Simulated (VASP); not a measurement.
## MoW under changes of volume

One of the cells (16.148 Å³/atom); the others are scaled copies at fixed shape and fractional positions:

```xyz
2
Lattice="1.5897 -2.2491 0.0000 1.5897 2.2491 0.0000 0.0000 0.0000 4.5163" Properties=species:S:1:pos:R:3 pbc="T T T"
W     1.5897    0.0000    2.2582
Mo    0.0000    0.0000    0.0000
```

The cell comes from a database or a generator and needn't be the stable form of this composition.

```yaml
Program: VASP 6.6.1
Functional: PBE
Potentials_or_basis: VASP PAW PBE potentials, release 64 (W_sv, Mo_sv)
Cutoff: 520 eV
k_mesh: 10 × 10 × 6
Occupations: fermi-dirac, width 0.05 eV
Spin: no spin polarisation
```

```csv
volume (Å³/atom),energy over the lowest point (meV/atom),pressure (GPa)
14.881,78.09,23.9
15.198,?,?
15.515,13.06,9.4
16.148,0.00,-2.4
16.465,9.82,-7.5
16.781,29.11,-12.0
```

Problem. What does the run at 15.198 Å³/atom give?

Solution. Energy over the lowest point 38.41 meV/atom; pressure 16.3 GPa.

Worked out: A Birch-Murnaghan fit of order 3 (a polynomial in V^(-2/3)) to the other rows has its minimum at 16.01 Å³/atom with B0 = V·E''(V) = 281 GPa and B' = 4.2 at fixed shape and positions, which overstates the stiffness. It gives 38.39 meV/atom at 15.198 Å³/atom, against the run's 38.41, and -dE/dV = 16.3 GPa, against 16.3.

Energies are extrapolated to zero smearing.

Run times: 6 timed runs behind this (PBE equation of state; inputs of 2 atoms) took 52 to 93 s of wall time each (median 63 s), on one MPI rank of Intel Xeon Platinum 8375C (Ice Lake). Launch command: `mpirun -np 1 vasp_std > vasp.out`. The hosts were shared with other jobs, which can slow a run.
